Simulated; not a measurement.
Space group Fd-3m:1 (No. 227). a = 7.546 Å, b = 7.546 Å, c = 7.546 Å, α = 90.00°, β = 90.00°, γ = 90.00°
```
atom site symmetry x y z
   Y    8b      -43m  0.0000  0.0000  0.5000
  Rh   16c      .-3m  0.1250  0.1250  0.1250
```

Equation of state of this YRh$_{2}$ structure (not necessarily the ground state), with shape and atoms relaxed at each volume where symmetry leaves them free. It has no gap at any of these volumes. Computed with DFT PBE, scalar-relativistic, plane waves, PAW.

Settings: cutoff 420 eV, Γ-centred mesh 8×8×8 on the computed 6-atom cell, Gaussian smearing of 0.10 eV; no spin polarisation.

```csv
V (Å³/atom),E − E(largest V) (meV/atom),P (GPa)
15.757,84.62,26.36
16.294,10.66,18.01
16.831,-37.53,10.97
17.368,-64.00,5.02
17.906,-72.10,0.00
18.443,-64.69,-4.25
18.980,-44.19,-7.83
19.696,0.00,-11.74
```

**Question.** Fit a third-order Birch–Murnaghan equation to E(V).

**Answer.** V0 = 17.90 Å³/atom, B0 = 154 GPa, B0' = 4.6.

Cost: 8 runs of about 1.4 core-minutes in all, on Arm Neoverse V2 (shared hosts).